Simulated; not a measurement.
A plane-wave DFT run (scalar-relativistic PAW potentials unless the input names others): input and command.

```yaml
crystal:
  lattice:
    - [5.444705, 0.0, 0.0]
    - [-2.7223525, 4.7152528461, 0.0]
    - [0.0, 0.0, 9.9218105]
  atoms:
    - { symbol: Na, position: [0.3333333333, 0.6666666667, 0.5982999737] }
    - { symbol: Na, position: [0.6666666667, 0.3333333333, 0.0718326158] }
    - { symbol: Na, position: [0.3333333333, 0.6666666667, 0.9017000263] }
    - { symbol: Na, position: [0.6666666667, 0.3333333333, 0.4281673842] }
    - { symbol: Mg, position: [0.0, 0.0, 0.25] }
    - { symbol: Mg, position: [0.0, 0.0, 0.75] }
    - { symbol: Pb, position: [0.3333333333, 0.6666666667, 0.25] }
    - { symbol: Pb, position: [0.6666666667, 0.3333333333, 0.75] }
basis:
  ecutwfc: 420
kpoints:
  mp_grid: { grid: [12, 12, 4] }
hamiltonian:
  xc: pbesol
scf:
  occupations: { method: gaussian, width: 0.1 }
  max_iter: 3
output:
  forces: true
  eigenvalues: true
  stress: true
```

```bash
dft run input.yaml --threads 1 --pin off --max-ram 2560MiB --backend cpu --events-out ev --progress --plain --runs-dir out
```

Abridged log:
```
Pseudopotentials: kind: paw
Pseudopotential: Na, paw, valence charge 9, recommended cutoff 420 eV (normal)
Pseudopotential: Mg, paw, valence charge 10, recommended cutoff 420 eV (normal)
Pseudopotential: Pb, paw, valence charge 14, recommended cutoff 420 eV (normal)
Functional definition: PBEsol
Crystal: 8 atoms, lattice volume = 254.724 Å³
Basis set: ecut = 420 eV, 4947 PW (Γ), exchange–correlation on 80×80×144 points (8 copies of the dense FFT grid, shifted against one another)
Bands: 51, of which v1, the nominal top of the filled ones, is band 42 counted from 1 (41 counted from 0)
Symmetry: 12 space group operations
Space group: P-6m2 (ITA 187), of the structure as read, at distance tolerance 6.3e-5 Å
k-points: 57 of 576 (time reversal used)
Initial density: superposition of atomic densities (neutral atoms: chi_scale 0, normalization atom), corrected by the library's trained network
Initial wavefunctions: pseudopotential atomic-orbital guess
Functional: x = pbesol(κ = 0.804, μ = 0.12345679), c = pbesol(β = 0.046)
SCF iter   1: F=—  HF=-33238.247543 eV  |F-HF|=—  |Δ(HF+E_count)|=         —  Δρ=2.21e-3  dr2=3.69e-2  ethr=1.77e-3  ⟨swp⟩=6.8  Hψ=30064  notcnv=0
SCF iter   2: F=—  HF=-33238.238763 eV  |F-HF|=—  |Δ(HF+E_count)|=   8.78e-3  Δρ=8.68e-4  dr2=6.89e-3  ethr=4.39e-5  ⟨swp⟩=6.1  Hψ=16341  notcnv=0
SCF iter   3: F=—  HF=-33238.237690 eV  |F-HF|=—  |Δ(HF+E_count)|=   1.07e-3  Δρ=4.20e-4  dr2=1.52e-3  ethr=8.20e-6  ⟨swp⟩=5.2  Hψ=14910  notcnv=0
```

Q: Find the fault.

A: The fault is too few SCF iterations (scf.max_iter: not typed → 3, the first being the value of the sound run). Setting it back cures it. The log, from which this was withheld above, says: «Error: did not converge after 3 iterations: dr2 = 1.52e-3 (threshold 1.00e-7), under the density mixer `msr1`, which `scf.mixing.algorithm: auto` chose by the deck's other keys (type `scf.mixing.algorithm: msr1` to keep it); raise `scf.max_iter`, which need not help a stalled SCF, or adjust the mixing (`scf.mixing`) or, under a smearing, its width (`scf.occupations.width` …» The run stopped without converging. A reference run from the same start on usual settings converged with pressure -2.17 GPa, largest force 0.469 eV/Å, gap on the mesh 0.04 eV.

Time: 65 s on 1 thread of Arm Neoverse V2, with other jobs on the host, peak memory 0.71 GiB.